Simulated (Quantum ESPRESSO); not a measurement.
## NbRu: equation of state with LDA

Crystal: NbRu.

```xyz
2
Lattice="3.0000 0.0000 0.0000 0.0000 3.0000 0.0000 0.0000 0.0000 3.3800" Properties=species:S:1:pos:R:3 pbc="T T T"
Ru    1.5000    1.5000    1.6900
Nb    0.0000    0.0000    0.0000
```

```json
{"Program": "Quantum ESPRESSO 7.5", "Task": "equation of state", "Functional": "LDA", "Potentials or basis": "GBRV 1.5 LDA", "Cutoff": "612 eV", "Density cutoff": "4898 eV", "k mesh": "9 × 9 × 8", "Occupations": "fermi-dirac, width 0.05 eV", "Spin": "no spin polarisation"}
```

```json
{
 "Equilibrium volume": "15.18 Å³/atom",
 "Bulk modulus at fixed shape and positions": "266 GPa",
 "Pressure derivative of the bulk modulus": "4.2"
}
```

Energy against volume, from the lowest point:
```tsv
volume (Å³/atom)	energy (meV/atom)
14.297	47.57
14.602	19.71
14.906	4.28
15.210	0.00
15.514	5.72
15.818	20.54
16.123	43.50
```

All runs of the series together: 2.6 min on 2 threads of Arm Neoverse N1, on a shared host.

Caveat: the cell was scaled at fixed shape and fractional positions, which overstates the stiffness of a crystal with free parameters, most of all of layers and chains.
